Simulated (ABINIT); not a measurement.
Wanted: the native input for an ABINIT 10.8.3 (patched build) run.

```
Task                : single point
Functional          : PBE
Potentials or basis : JTH PAW PBE v2.0
Cutoff              : 707 eV
k mesh              : 10 × 10 × 5
Occupations         : fermi-dirac, width 0.05 eV
Spin                : no spin polarisation
Fine-grid cutoff    : 1306.15 eV
```

The structure of CuO lies in POSCAR:

```
CuO
1.0
    2.3055752800     -1.7296126400      0.0728065900
    2.3157556600      1.7435441000      0.0481486400
   -0.7080927800     -0.0389675500      5.1290691300
Cu O
2 2
Direct
    0.0142532200      0.4796454100      0.0604322300  Cu
    0.4708797100      0.1540682100      0.4741201700  Cu
    0.5692681500      0.2960328600      0.2639427200  O
    0.4455989200      0.5702535100      0.7015048700  O
```

One way to write it, as run:

run.abi

```
pp_dirpath "./"
pseudos "Cu.GGA_PBE-JTH.xml, O.GGA_PBE-JTH.xml"

structure "poscar:POSCAR"
natom 4
chkprim 0
chksymtnons 0
tolsym 1.0e-6

ecut 26.0
pawecutdg 48.0
pawxcdev 0
pawovlp -1

kptopt 1
ngkpt 10 10 5
nshiftk 1
shiftk 0.0 0.0 0.0

ixc 11

nband 30
occopt 3
tsmear 0.00183747

nstep 100
tolvrs 1.0e-9

iomode 3
prtwf 0
prtden 0
prteig 0
prtebands 0
```

Potentials or basis: JTH PAW PBE v2.0.

The run is started by

```console
$ mpirun --bind-to none -np 4 abinit run.abi > log 2>&1
```

Results of the run:

```
Pressure               : 97.2 GPa
Largest force          : 41.816 eV/Å
Band gap on the k mesh : none (metal or under the smearing width)
```

Caveat: the atomic spheres overlap; the cell as given lies far from equilibrium; so large a pressure means that the cell lies far from this level's equilibrium, or that cutoff or potentials fall short; the run has no spin polarisation; semilocal functionals often make such compounds metallic where correlation or magnetic order opens a gap, which also shifts bond lengths; forces of over 1 eV/Å show positions far from the minimum, so gaps and moduli don't describe the material at rest.

Wall time 3.1 min on 4 MPI ranks on Arm Neoverse V1, on a shared host, peak memory 0.68 GiB a rank.
